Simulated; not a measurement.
Ac:

```
Ac
1.0
     0.00000    2.65550    2.65550
     2.65550    0.00000    2.65550
     2.65550    2.65550    0.00000
Ac
1
Cartesian
  0.0000 0.0000 0.0000
```

Base run:

```yaml
Program: an electronic-structure code
Functional: PBEsol
Potentials_or_basis: built-in PAW earlier set
Cutoff: "590 eV (not typed: the program's choice for these potentials)"
k_mesh: 9 × 9 × 9
Occupations: fermi-dirac, width 0.05 eV
Spin: no spin polarisation
```

Its results: band gap on the k mesh none (metal or under the smearing width); pressure 3.8 GPa.

Q: After a change of settings the same cell gave: band gap on the k mesh none (metal or under the smearing width); pressure 7.1 GPa. Which change was it?
A. functional from PBEsol to r2SCAN
B. functional from PBEsol to BLYP
C. functional from PBEsol to revPBE

A: C.

revPBE binds less tightly than PBEsol, so the same cell stands under more pressure.

Caveats: spin-orbit coupling is left out, which moves the levels of the heavy elements; the PAW data sets come from PBE, with cores solved anew for the run's functional, which leaves a small shift of forces and pressure.

Runs at the PBE level aren't shown here.

Timing: 5 timed runs behind this needed 0.99 to 2.2 s of wall time each (median 1 s), on 2 threads of AMD EPYC 9R45 (Zen 5). For example: BLYP band structure, 0.99 s; r2SCAN band structure, 2.2 s. The times give a sense of scale, and aren't a controlled comparison. The hosts were shared, and the program was a development build.
